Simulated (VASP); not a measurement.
Crystal: HfPbO3.

```
Pb Hf O
1.0
     4.15548    0.00000    0.00000
     0.00000    4.15548    0.00000
     0.00000    0.00000    4.15548
Pb Hf O
1 1 3
Direct
  0.00000 0.00000 0.00000
  0.50000 0.50000 0.50000
  0.50000 0.50000 0.00000
  0.50000 0.00000 0.50000
  0.00000 0.50000 0.50000
```

The cell comes from a database or a generator and needn't be the stable form of this composition.

Base run:

```yaml
Program: VASP 6.6.1
Functional: TB-mBJ
Potentials_or_basis: VASP PAW PBE potentials, release 64 (Pb_d, Hf_pv, O)
Cutoff: 520 eV
k_mesh: 8 × 8 × 8
Occupations: gaussian, width 0.02 eV
Spin: no spin polarisation
```

Its results: band gap on the k mesh 3.57 eV, direct.

Question: The run is repeated on the same cell with these changes: functional from TB-mBJ to r2SCAN. What comes out?

Answer: Band gap on the k mesh 2.88 eV, indirect (least direct gap 2.92 eV).

Caveats: spin-orbit coupling is left out, which as a rule narrows the gap of such compounds by several tenths of an eV.

Wall-clock times with 5 atoms in the input: r2SCAN band structure, 3.1 min; TB-mBJ band structure, 3.6 min. They ran on 2 MPI ranks of Intel Xeon Platinum 8488C (Sapphire Rapids). The times give a sense of scale, and aren't a controlled comparison. The hosts were shared with other jobs, which can slow a run.
